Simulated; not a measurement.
**HgTe: how the k-point mesh moves the results**

These are results of DFT PBEsol, scalar-relativistic, plane waves, PAW, not measurements.

```
Hg Te
1.0
     4.64244    0.00600   -0.00079
    -2.31603    3.97189   -0.01288
    -0.00177   -0.03433   10.34840
Hg Te
3 3
Direct
  0.29206 0.28048 0.99477
  0.99329 0.68827 0.65326
  0.72694 0.97788 0.33837
  0.48695 0.47550 0.47800
  0.99824 0.51832 0.17566
  0.49915 0.98264 0.83729
```

```json
{
  "plane-wave cutoff": "420 eV",
  "occupation rule": "Gaussian smearing, 0.02 eV",
  "spin treatment": "unpolarised"
}
```

The atoms are held and the k-point mesh is swept. Energies are extrapolated to zero smearing and count from the reference run, 6×6×4. The cell was strained and its atoms displaced at random, so that forces don't vanish. The meshes are Γ-centred. Spin–orbit coupling is left out. Pressure is positive in compression.

Times are rough; the reference took 78 s on 1 thread of Arm Neoverse V1 (shared host), peak memory 0.81 GiB.

Q: Tried: 1×1×1, 2×2×1, 4×4×2, 6×6×2, 6×6×4. From which k-point mesh on does the energy per atom stay within 100, 10 and 1 meV of the reference?

A: 4×4×2 for 100 meV, 4×4×2 for 10 meV, none but the reference for 1 meV. The reference itself isn't shown to be converged. At 4×4×2, where the energy is within 10 meV, force components still miss by up to 0.015 eV/Å, where the largest force is 2.548 eV/Å.

| mesh | ΔE (meV/atom) | P (GPa) | largest change of a force component (eV/Å) | gap on mesh (eV) | irreducible points | wall time (s) |
| --- | --- | --- | --- | --- | --- | --- |
| 1×1×1 | 2084 | 18.30 | 0.757 | 0.728 | 1 | 2 |
| 2×2×1 | 211 | 3.06 | 0.193 | 0.357 | 4 | 3.3 |
| 4×4×2 | 6.87 | 0.49 | 0.015 | 0.329 | 20 | 19 |
| 6×6×2 | 1.73 | 0.40 | 0.010 | 0.331 | 40 | 42 |
| 6×6×4 | 0.00 | 0.38 | 0.000 | 0.332 | 76 | 78 |

This form isn't the usual stable structure of the compound.